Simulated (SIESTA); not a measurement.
NiPt under changes of volume

One of the cells (13.423 Å³/atom); the others are scaled copies at fixed shape and fractional positions:

```xyz
2
Lattice="1.3536 0.7815 4.2296 -1.3536 0.7815 4.2296 0.0000 -1.5630 4.2296" Properties=species:S:1:pos:R:3 pbc="T T T"
Pt    0.0000    0.0000    6.3445
Ni    0.0000    0.0000    0.0000
```

The cell comes from a database or a generator and needn't be the stable form of this composition.

- Program: SIESTA 5.4.2
- Functional: PBEsol
- Potentials or basis: PseudoDojo 0.4 standard (PBEsol files)
- Basis: DZP (energy shift 0.003 Ry; two zetas on semicore shells)
- Grid cutoff: 800 Ry
- Energy shift: 0.003 Ry
- k mesh: 8 × 8 × 8
- Occupations: fermi-dirac, width 0.05 eV
- Spin: collinear spin, ferromagnetic start
- Starting moments: [0.0, 1.0] μB

| volume (Å³/atom) | energy over the lowest point (meV/atom) | pressure (GPa) | moment (μB per cell) |
| --- | --- | --- | --- |
| 12.617 | 16.65 | 11.0 | 1.13 |
| 12.886 | 3.16 | 5.1 | 1.15 |
| 13.154 | 0.00 | -1.2 | 1.16 |
| 13.423 | 6.39 | -6.0 | 1.16 |
| 13.691 | 19.72 | -9.7 | 1.17 |
| 13.960 | ? | ? | ? |
| 14.228 | 65.39 | -17.1 | 1.18 |

Problem. What does the run at 13.960 Å³/atom give?

Solution. Energy over the lowest point 39.35 meV/atom; pressure -13.6 GPa; moment 1.17 μB per cell.

Worked out: A Birch-Murnaghan fit of order 3 (a polynomial in V^(-2/3)) to the other rows has its minimum at 13.10 Å³/atom with B0 = V·E''(V) = 270 GPa and B' = 6.9 at fixed shape and positions, which overstates the stiffness. It gives 39.94 meV/atom at 13.960 Å³/atom, against the run's 39.35, and -dE/dV = -13.7 GPa, against -13.6. A parabola through the other rows of the moment, of slope 0.014 μB per Å³/atom there, gives 1.18 μB, against the run's 1.17.

Energies are extrapolated to zero smearing.

Caveats: short orbitals over semicore shells can move pressures by several GPa; the basis of atomic orbitals isn't converged, which shifts pressures, moduli and gaps.

Time and hardware: 7 timed runs behind this (PBEsol single point; inputs of 2 atoms) took 3.2 to 4.2 min of wall time each (median 3.6 min), on one thread of Arm Neoverse V2. Launch command of the longest: `siesta NiPt.fdf > NiPt.out 2>&1`. The hosts were shared, so the times are rough.
